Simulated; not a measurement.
**LuH2 (fluorite): zero-pressure volume and bulk modulus with BLYP**

The task here is to estimate one member of a computed series from the others.

Method: DFT BLYP, scalar-relativistic, plane waves, PAW.

## The starting structure

The structure is cubic, space group Fm-3m (No. 225). Conventional cell: a = 5.033 Å, b = 5.033 Å, c = 5.033 Å, α = 90.00°, β = 90.00°, γ = 90.00°. Lu (site symmetry m-3m) has 8 H at 2.18 Å as nearest neighbours. H (site symmetry -43m) is surrounded by 4 Lu at 2.18 Å.

Coordinates:

```cif
data_structure
_symmetry_space_group_name_H-M 'Fm-3m'
_symmetry_Int_Tables_number 225
_cell_length_a 5.0330
_cell_length_b 5.0330
_cell_length_c 5.0330
_cell_angle_alpha 90.000
_cell_angle_beta 90.000
_cell_angle_gamma 90.000
_cell_volume 127.49
loop_
_atom_site_label
_atom_site_type_symbol
_atom_site_symmetry_multiplicity
_atom_site_Wyckoff_symbol
_atom_site_fract_x
_atom_site_fract_y
_atom_site_fract_z
_atom_site_occupancy
Lu1 Lu 4 a 0.00000 0.00000 0.00000 1
H1 H 8 c 0.25000 0.75000 0.75000 1
```

An earlier run on this cell at PBE gave -0.67 GPa at 10.624 Å³/atom (8×8×8 mesh), no gap.

The first run:

input.yaml reads:

```yaml
crystal:
  lattice:
    - [0.0, 2.5165015071, 2.5165015071]
    - [2.5165015071, 0.0, 2.5165015071]
    - [2.5165015071, 2.5165015071, 0.0]
  atoms:
    - { symbol: Lu, position: [0.0, 0.0, 0.0] }
    - { symbol: H, position: [0.25, 0.25, 0.25] }
    - { symbol: H, position: [0.75, 0.75, 0.75] }
basis:
  ecutwfc: 420
  ecutrho_ratio: 4
kpoints:
  mp_grid: { grid: [8, 8, 8] }
hamiltonian:
  xc: blyp
scf:
  occupations: { method: gaussian, width: 0.05 }
output:
  forces: true
  stress: true
  eigenvalues: true
```

Launch:

```bash
dft run input.yaml --threads 4 --pin off --max-ram 6144MiB --backend cpu --events-out ev --progress --plain --runs-dir out
```

Among the steps run: At the given cell; Stepping to 10.766 Å³/atom; Stepping to 10.863 Å³/atom; Volume × 0.98 of the new zero; Volume × 1.02 of the new zero; Volume × 0.96 of the new zero; Volume × 1.04 of the new zero.

One of the session's tables, all rows but one given; the rest of the session is left out.

| volume (Å³/atom) | energy (meV/atom) | pressure (GPa) |
| --- | --- | --- |
| 10.428 | 4.99 | 3.81 |
| 10.646 | 1.17 | 1.81 |
| 10.863 | 0.00 | -0.01 |
| 11.080 | ? | ? |
| 11.297 | 4.36 | -3.14 |

**Question.** Estimate the row for volume (Å³/atom) = 11.080.

Worked estimate for «energy (meV/atom)». A straight line through the neighbours (10.863, 0.00) and (11.297, 4.36) gives 0.00 + (4.36 − 0.00) × (11.080 − 10.863) / (11.297 − 10.863) = 2.18; a parabola fitted to 3 rows on both sides gives 1.06.

**Answer.** energy (meV/atom): 1.12; pressure (GPa): -1.65. In «energy (meV/atom)» the line misses by +1.06 and the parabola by -0.06.

volume (Å³/atom), energy (meV/atom) and a bar:
```
    10.43        5.0 ##############################
    10.65        1.2 #######
    10.86        0.0 
    11.08        1.1 #######
    11.30        4.4 ##########################
```

To keep in mind: Against the measured lattice constant a of LuH2, 5.036 Å (powder; “Stabilization of High‐Pressure Phase of Face‐Centered Cubic Lutetium Trihydride at Ambient Conditions”, 2024, pmc:11304239), the calculated 5.070 Å is off by +0.7 %. 2 values of this kind are on record (5.033 to 5.036 Å); this one was drawn at random, those with a stated uncertainty first.

**Measured values.**

“Stabilization of High‐Pressure Phase of Face‐Centered Cubic Lutetium Trihydride at Ambient Conditions”, 2024, pmc:11304239 reports, for a powder of LuH2: lattice constant a 5.036 ± 0.001 Å.

Wall time of the runs with 3 atoms in the input, where recorded: BLYP single point (7 runs), 0.59 to 0.62 s each; PBE single point, 0.98 s. They ran on 4 threads of Arm Neoverse V1. Each time covers all that its run computed. The hosts were shared, so the times are rough. The program was a development build.
